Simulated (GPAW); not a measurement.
# GeS2 (P4_2/nmc) in GPAW: convergence with plane-wave cutoff (eV)

Aim: find how far plane-wave cutoff (eV) must go before the results for GeS2 settle, at PBE. This setting moves, with any that are tied to it; all else stays.

Everything below comes from runs of GPAW 26.7.0. Logs are shortened: lines on timing, memory, paths and dates and some standing lists are left out, and cuts for length are marked. The log counts tension as positive stress, the text compression.

### 1 Starting point

It takes space group P4_2/nmc (No. 137, tetragonal). Conventional cell: a = 3.487 Å, b = 3.487 Å, c = 11.380 Å, α = 90.00°, β = 90.00°, γ = 90.00°. Around Ge (site symmetry -4m2) lie 4 S at 2.24 Å. S (site symmetry 2mm) is surrounded by 2 Ge at 2.24 Å.

Measurements of this composition are mostly on another form, of space group No. 14.

### 2 With plane-wave cutoff (eV) 200

Contents of run.py:

```python
from ase import Atoms
from ase.dft.bandgap import bandgap
from ase.io import write
from ase.units import GPa
from gpaw import GPAW, PW

atoms = Atoms(['Ge', 'Ge', 'S', 'S', 'S', 'S'],
              cell=[[3.48734955, 0.0, 0.0],
                    [0.0, 3.48734955, 0.0],
                    [0.0, 0.0, 11.38042621]],
              scaled_positions=[[0.5, 0.5, 0.0],
                                [0.0, 0.0, 0.5],
                                [0.5, 0.0, 0.12345634],
                                [0.5, 0.0, 0.62345634],
                                [0.0, 0.5, 0.37654366],
                                [0.0, 0.5, 0.87654366]],
              pbc=True)

calc = GPAW(mode=PW(200),
            xc='PBE',
            kpts={'size': (5, 5, 2), 'gamma': True},
            occupations={'name': 'fermi-dirac', 'width': 0.05},
            nbands=30,
            convergence={'density': 1e-05, 'energy': 1e-05},
            maxiter=100,
            txt='gpaw.txt')
atoms.calc = calc
energy = atoms.get_potential_energy()
forces = atoms.get_forces()
stress = atoms.get_stress()
calc.write('gs.gpw')
write('result.traj', atoms)
print(f'Energy: {energy:.6f} eV')
print('Forces (eV/A):')
print(forces.round(4))
print('Stress (GPa):', (stress / GPa).round(3))
print('Fermi level:', round(calc.get_fermi_level(), 4), 'eV')
print(f'Gap: {bandgap(calc)[0]:.4f} eV, direct: {bandgap(calc, direct=True)[0]:.4f} eV')
```

Potentials or basis: GPAW PAW data sets (gpaw-data 1.2.1), pw.

Launch:

```bash
$ OMP_NUM_THREADS=1 python run.py
```

gpaw.txt:

```text
__  _  _
 | _ |_)|_||  |
 |__||  | ||/\| - 26.7.0

Input parameters:
  mode=PW(ecut=200.0),
  convergence={'density': 1e-05, 'energy': 1e-05},
  kpts=MonkhorstPack(size=(5, 5, 2), gamma=True),
  maxiter=100,
  nbands=30,
  occupations=Occupations(name='fermi-dirac', width=0.05),
  xc=XC(name='PBE')

Diagonalizing LCAO Hamiltonian
Converting LCAO to pw mode
   .--------.
  /|        |
 * |        |
 |S|        |
 | |        |
 | |        |
 | |        |
 | |  S     |
 | |        |
 Ge|        |
 |S|        |
 | |        |
 | |        |
 | |        |
 | .--S-----.
 |/    Ge  /
 *--------*

Atoms  # Å, Bohr magnetons
|   | symbol |        x |        y |        z |    initial magnetic moments |
|---|--------|----------|----------|----------|-----------------------------|
| 0 |     Ge | 1.743675 | 1.743675 | 0.000000 | ( 0.0000,  0.0000,  0.0000) |
| 1 |     Ge | 0.000000 | 0.000000 | 5.690213 | ( 0.0000,  0.0000,  0.0000) |
| 2 |      S | 1.743675 | 0.000000 | 1.404986 | ( 0.0000,  0.0000,  0.0000) |
| 3 |      S | 1.743675 | 0.000000 | 7.095199 | ( 0.0000,  0.0000,  0.0000) |
| 4 |      S | 0.000000 | 1.743675 | 4.285227 | ( 0.0000,  0.0000,  0.0000) |
| 5 |      S | 0.000000 | 1.743675 | 9.975440 | ( 0.0000,  0.0000,  0.0000) |

Unit cell  # Å
| periodic |        x |        y |         z |   lengths |    angles |
|----------|----------|----------|-----------|-----------|-----------|
|      yes | 3.487350 | 0.000000 |  0.000000 |  3.487350 | 90.000000 |
|      yes | 0.000000 | 3.487350 |  0.000000 |  3.487350 | 90.000000 |
|      yes | 0.000000 | 0.000000 | 11.380426 | 11.380426 | 90.000000 |

Number of symmetries: 8
Symmetry operations  # r_c * U_cc + t_c -> r_c
|   | kind |            matrix            |
|---|------|------------------------------|
| 0 |  E   |  1, 0, 0,  0, 1, 0,  0, 0, 1 |
| 1 |  σ   |  1, 0, 0,  0,-1, 0,  0, 0, 1 |
| 2 |  C2  |  0, 1, 0,  1, 0, 0,  0, 0,-1 |
| 3 |  S4  |  0, 1, 0, -1, 0, 0,  0, 0,-1 |
| 4 |  S4  |  0,-1, 0,  1, 0, 0,  0, 0,-1 |
| 5 |  C2  |  0,-1, 0, -1, 0, 0,  0, 0,-1 |
| 6 |  σ   | -1, 0, 0,  0, 1, 0,  0, 0, 1 |
| 7 |  C2  | -1, 0, 0,  0,-1, 0,  0, 0, 1 |

BZ-sampling:
  Number of BZ points: 50
  Number of IBZ points: 12

  Monkhorst-Pack size: [5, 5, 2]
  Monkhorst-Pack shift: [0.0, 0.0, 0.25]

K-points  # in reciprocal-cell coordinates
|     |                                coordinates |     weight |
|-----|--------------------------------------------|------------|
|   0 | (  0.00000000,   0.00000000,   0.00000000) | 0.02000000 |
|   1 | (  0.00000000,   0.00000000,   0.50000000) | 0.02000000 |
|   2 | (  0.20000000,   0.00000000,   0.00000000) | 0.08000000 |
|   3 | (  0.20000000,   0.00000000,   0.50000000) | 0.08000000 |
|   4 | (  0.20000000,   0.20000000,   0.00000000) | 0.08000000 |
|   5 | (  0.20000000,   0.20000000,   0.50000000) | 0.08000000 |
|   6 | (  0.40000000,   0.00000000,   0.00000000) | 0.08000000 |
|   7 | (  0.40000000,   0.00000000,   0.50000000) | 0.08000000 |
|   8 | (  0.40000000,   0.20000000,   0.00000000) | 0.16000000 |
|   9 | (  0.40000000,   0.20000000,   0.50000000) | 0.16000000 |
| ... |                                            |            |
|  11 | (  0.40000000,   0.40000000,   0.50000000) | 0.08000000 |

Plane wave coefficients: 908
Cutoff: 200.0 eV

Spin-components: 1 (collinear spins)
Bands:           30
Projectors:      30
Spin-degeneracy: 2
Datatype:        complex128

Parallelization:
  kpt:    1
  domain: 1
  band:   1

Density:
  Valence electrons: 32.0
  Components: 1
  Grid points: [12 12 40]
  Charge: 0.0  # |e|

Potential:
  Grid points: [12 12 40]

species:
  Ge:
    name:    Germanium
    Z:       32.0
    valence: 4
    core:    28
    charge:  0.0  # [|e|]
    compensation charges:
      type: gauss
      rc: 0.32  # [Å]
      lmax: 2
    cutoffs:
      filter: 1.77  # [Å]
      core: 3.42  # [Å]
    projectors
    | kind |    occ | energy [eV] | rcut [Å] |
    |------|--------|-------------|----------|
    |   4s |  2.000 |     -11.726 |    1.005 |
    |   4p |  2.000 |      -3.896 |    1.005 |
    |    s |        |      15.485 |    1.005 |
    |    p |        |      23.315 |    1.005 |
    |    d |        |       0.000 |    1.005 |

    Using partial waves for Ge as LCAO basis

  S:
    name:    Sulfur
    Z:       16.0
    valence: 6
    core:    10
    charge:  0.0  # [|e|]
    compensation charges:
      type: gauss
      rc: 0.24  # [Å]
      lmax: 2
    cutoffs:
      filter: 1.77  # [Å]
      core: 1.66  # [Å]
    projectors
    | kind |    occ | energy [eV] | rcut [Å] |
    |------|--------|-------------|----------|
    |   3s |  2.000 |     -17.254 |    0.974 |
    |   3p |  4.000 |      -7.008 |    0.979 |
    |    s |        |       9.957 |    0.974 |
    |    p |        |      20.203 |    0.979 |
    |    d |        |       0.000 |    0.900 |

    Using partial waves for S as LCAO basis

Reference energy: -157625.755295  # eV

eigensolver:
  PPCG
  Converge bands: occupied
  niter=2

density mixing:
  MSR1-Mixer
  Pratt-step length: 0.05
  Maximum mixing coefficient: 0.75
  Old densities: 10
  SVD Regularization: 0.005
  Good broyden scale: 1.0
  Trust region scale: 1.0
  Backstep threshold: 4.0
  History deletion threshold: 6.0
  Fourier metric: weight=20.0, sigma=0.015

occupation numbers:
  Fermi-Dirac:
    width: 0.0500  # eV

poisson solver:
  ecut: 1600.0  # eV

xc functional:
  name: PBE with 2 nearest neighbor stencil

convergence criteria:
- Maximum integral of absolute [dens]ity change: 1e-05 electrons / valence electron
- Maximum [total energy] change in last 3 cyles: 1e-05 eV / valence electron
- Maximum integral of absolute [eigenst]ate change: 4e-08 eV^2 / valence electron
maximum number of iterations: 100

SCF iterations
|iter     | |      energy | eigst |  dens |
|---------|-|-------------|-------|-------|
|iter:   1| |  -27.625991 | -0.17 |       |
|iter:   2| |  -27.464000 | -2.07 | -0.93 |
|iter:   3| |  -26.836512 | -1.62 | -0.97 |
|iter:   4| |  -26.771630 | -2.30 | -1.45 |
|iter:   5| |  -26.766544 | -3.51 | -1.88 |
|iter:   6| |  -26.766107 | -4.25 | -2.15 |
|iter:   7| |  -26.766138 | -5.77 | -3.04 |
|iter:   8| |  -26.766141c| -7.19 | -3.67 |
|iter:   9| |  -26.766141c| -7.91c| -4.25 |
|iter:  10| |  -26.766141c| -7.74c| -4.54 |
|iter:  11| |  -26.766141c| -8.67c| -5.32c|

Converged in 11 steps
Energy contributions relative to reference atoms: (reference = -157625.755295)

Energy contributions:
  Kinetic:          52.156611
  Coulomb:         -48.913524
  Zero:              0.695877
  External:          0.000000
  Xc:              -30.705104
  Entropy:          -0.000002
  Spinorbit:         0.000000
  ----------------------------
  Free energy:     -26.766142
  Extrapolated:    -26.766141

dipole moment: (-33.720769, -33.720769, -36.927802)  # |e|*Ang

Fermi level: 4.568
Eigenvalues  # (at kpt = [0.000, 0.000, 0.000])
| band index |      eig [eV] | occ [0-2] |
|------------|---------------|-----------|
|          0 |       -10.915 |     2.000 |
|        ... |               |           |
|          8 |         0.848 |     2.000 |
|          9 |         0.848 |     2.000 |
|         10 |         1.109 |     2.000 |
|         11 |         2.737 |     2.000 |
|         12 |         3.381 |     2.000 |
|         13 |         3.381 |     2.000 |
[... 8 lines left out ...]
|         22 |         9.752 |     0.000 |
|         23 |        10.246 |     0.000 |
|        ... |               |           |
|         29 |        13.260 |     0.000 |

Gap: 1.131 eV
Transition (v -> c):
  (s=0, k=6, n=15, [0.40, 0.00, 0.00]) -> (s=0, k=0, n=16, [0.00, 0.00, 0.00])
Direct/indirect transitions are different
Direct gap: 1.388 eV
Transition at: (s=0, k=0, n=15, [0.00, 0.00, 0.00])

Forces  # eV/Ang
|        x |       y |        z |
|----------|---------|----------|
|  0.00000 | 0.00000 |  0.00000 |  # Ge   0
|  0.00000 | 0.00000 |  0.00000 |  # Ge   1
| -0.00000 | 0.00000 |  0.42779 |  # S    2
|  0.00000 | 0.00000 |  0.42824 |  # S    3
| -0.00000 | 0.00000 | -0.42824 |  # S    4
|  0.00000 | 0.00000 | -0.42779 |  # S    5

Stress tensor  # eV/Ang^3
|         x |         y |         z |
|-----------|-----------|-----------|
| -0.015442 |  0.000000 |  0.000000 |
|  0.000000 | -0.015442 |  0.000000 |
|  0.000000 |  0.000000 | -0.020665 |

# Writing to gs.gpw (mode='')
```

stdout:

```text
Energy: -26.766141 eV
Forces (eV/A):
[[ 0.      0.      0.    ]
 [ 0.      0.      0.    ]
 [-0.      0.      0.4278]
 [ 0.      0.      0.4282]
 [-0.      0.     -0.4282]
 [ 0.      0.     -0.4278]]
Stress (GPa): [-2.474 -2.474 -3.311  0.     0.     0.   ]
Fermi level: 4.5683 eV
Gap: 1.1312 eV, direct: 1.3877 eV
```

It took 8.6 s on 1 thread of Arm Neoverse V1, shared host; peak memory 0.14 GiB.

What came out:

```yaml
Free_energy: -26.7661 eV
Pressure: 2.8 GPa
Largest_force: 0.428 eV/Å
Band_gap_on_the_k_mesh: 1.13 eV, indirect (least direct gap 1.39 eV)
```

### 3 With plane-wave cutoff (eV) 250

run.py, as its differences from that of step 2:

```diff
@@ -18,3 +18,3 @@
 
-calc = GPAW(mode=PW(200),
+calc = GPAW(mode=PW(250),
             xc='PBE',
```

Potentials or basis: GPAW PAW data sets (gpaw-data 1.2.1), pw.

Launch:

```bash
$ OMP_NUM_THREADS=1 python run.py
```

Run time: 11 s. Hardware: 1 thread of Arm Neoverse V1, shared host; peak memory 0.14 GiB.

Results:

```
Free energy            : -26.8465 eV
Pressure               : 2.8 GPa
Largest force          : 0.393 eV/Å
Band gap on the k mesh : 1.13 eV, indirect (least direct gap 1.39 eV)
```

### 4 With plane-wave cutoff (eV) 300

run.py, as its differences from that of step 3:

```diff
@@ -18,3 +18,3 @@
 
-calc = GPAW(mode=PW(250),
+calc = GPAW(mode=PW(300),
             xc='PBE',
```

Launch:

```bash
$ OMP_NUM_THREADS=1 python run.py
```

It took 13 s on 1 thread of Arm Neoverse V1, shared host; peak memory 0.15 GiB.

Results:

```
Free energy            : -26.8989 eV
Pressure               : 2.8 GPa
Largest force          : 0.381 eV/Å
Band gap on the k mesh : 1.13 eV, indirect (least direct gap 1.39 eV)
```

### 5 With plane-wave cutoff (eV) 350

run.py, as its differences from that of step 4:

```diff
@@ -18,3 +18,3 @@
 
-calc = GPAW(mode=PW(300),
+calc = GPAW(mode=PW(350),
             xc='PBE',
```

Launch:

```bash
$ OMP_NUM_THREADS=1 python run.py
```

It took 16 s on 1 thread of Arm Neoverse V1, shared host; peak memory 0.16 GiB.

What came out:

| Quantity | Value |
| --- | --- |
| Free energy | -26.9416 eV |
| Pressure | 2.7 GPa |
| Largest force | 0.375 eV/Å |
| Band gap on the k mesh | 1.13 eV, indirect (least direct gap 1.39 eV) |

### 6 With plane-wave cutoff (eV) 400

run.py, as its differences from that of step 5:

```diff
@@ -18,3 +18,3 @@
 
-calc = GPAW(mode=PW(350),
+calc = GPAW(mode=PW(400),
             xc='PBE',
```

Potentials or basis: GPAW PAW data sets (gpaw-data 1.2.1), pw.

Launch:

```bash
$ OMP_NUM_THREADS=1 python run.py
```

Wall time 22 s (1 thread of Arm Neoverse V1, shared host); peak memory 0.17 GiB.

Results:

```
Free energy            : -26.9748 eV
Pressure               : 2.8 GPa
Largest force          : 0.375 eV/Å
Band gap on the k mesh : 1.13 eV, indirect (least direct gap 1.39 eV)
```

### 7 With plane-wave cutoff (eV) 500

run.py, as its differences from that of step 6:

```diff
@@ -18,3 +18,3 @@
 
-calc = GPAW(mode=PW(400),
+calc = GPAW(mode=PW(500),
             xc='PBE',
```

Launch:

```bash
$ OMP_NUM_THREADS=1 python run.py
```

It took 26 s on 1 thread of Arm Neoverse V1, shared host; peak memory 0.18 GiB.

It converged, with:

* Free energy: -27.0093 eV
* Pressure: 2.8 GPa
* Largest force: 0.373 eV/Å
* Band gap on the k mesh: 1.13 eV, indirect (least direct gap 1.38 eV)

### 8 With plane-wave cutoff (eV) 600

run.py, as its differences from that of step 7:

```diff
@@ -18,3 +18,3 @@
 
-calc = GPAW(mode=PW(500),
+calc = GPAW(mode=PW(600),
             xc='PBE',
```

Launch:

```bash
$ OMP_NUM_THREADS=1 python run.py
```

Run time: 29 s. Hardware: 1 thread of Arm Neoverse V1, shared host; peak memory 0.21 GiB.

The run converged. Its results:

```
Free energy            : -27.0255 eV
Pressure               : 2.9 GPa
Largest force          : 0.373 eV/Å
Band gap on the k mesh : 1.13 eV, indirect (least direct gap 1.38 eV)
```

### 9 With plane-wave cutoff (eV) 800

run.py, as its differences from that of step 8:

```diff
@@ -18,3 +18,3 @@
 
-calc = GPAW(mode=PW(600),
+calc = GPAW(mode=PW(800),
             xc='PBE',
```

Potentials or basis: GPAW PAW data sets (gpaw-data 1.2.1), pw.

Launch:

```bash
$ OMP_NUM_THREADS=1 python run.py
```

Run time: 52 s. Hardware: 1 thread of Arm Neoverse V1, shared host; peak memory 0.26 GiB.

Results (log left out):

| Property | Result |
| --- | --- |
| Free energy | -27.0457 eV |
| Pressure | 2.9 GPa |
| Largest force | 0.374 eV/Å |
| Band gap on the k mesh | 1.13 eV, indirect (least direct gap 1.38 eV) |

### 10 With plane-wave cutoff (eV) 1000

run.py, as its differences from that of step 9:

```diff
@@ -18,3 +18,3 @@
 
-calc = GPAW(mode=PW(800),
+calc = GPAW(mode=PW(1000),
             xc='PBE',
```

Launch:

```bash
$ OMP_NUM_THREADS=1 python run.py
```

Run time: 70 s. Hardware: 1 thread of Arm Neoverse V1, shared host; peak memory 0.32 GiB.

The run converged. Its results:

```
Free energy            : -27.0533 eV
Pressure               : 2.9 GPa
Largest force          : 0.373 eV/Å
Band gap on the k mesh : 1.12 eV, indirect (least direct gap 1.38 eV)
```

### 11 Summary

```tsv
plane-wave cutoff (eV)	energy less the tightest run, at zero smearing (meV/atom)	pressure (GPa)	largest force (eV/Å)	gap on the mesh (eV)	SCF cycles	CPU time (s)	peak memory (GiB)
200	47.86	2.75	0.428	1.131	11	8.6	0.14
250	34.47	2.84	0.393	1.131	11	11	0.14
300	25.74	2.77	0.381	1.130	11	13	0.15
350	18.62	2.74	0.375	1.130	11	16	0.16
400	13.08	2.78	0.375	1.129	11	22	0.17
500	7.34	2.85	0.373	1.127	11	26	0.18
600	4.63	2.86	0.373	1.126	11	29	0.21
800	1.26	2.89	0.374	1.125	11	52	0.26
1000	0.00	2.92	0.373	1.125	11	70	0.32
```

Against the tightest run, the pressure stays within 0.1 GPa from 500 on; the largest force stays within 0.005 eV/Å from 350 on; the gap on the mesh stays within 0.01 eV from 200 on. Not settled before the last step: the energy (to 1 meV/atom). The tightest run that finished is the yardstick and may itself not be fully converged.

Caveats: an odd mesh through Γ misses points on the zone boundary, where band edges often lie; this functional lacks dispersion, which binds the layers, so the pressure and a relaxed spacing across them are unreliable.
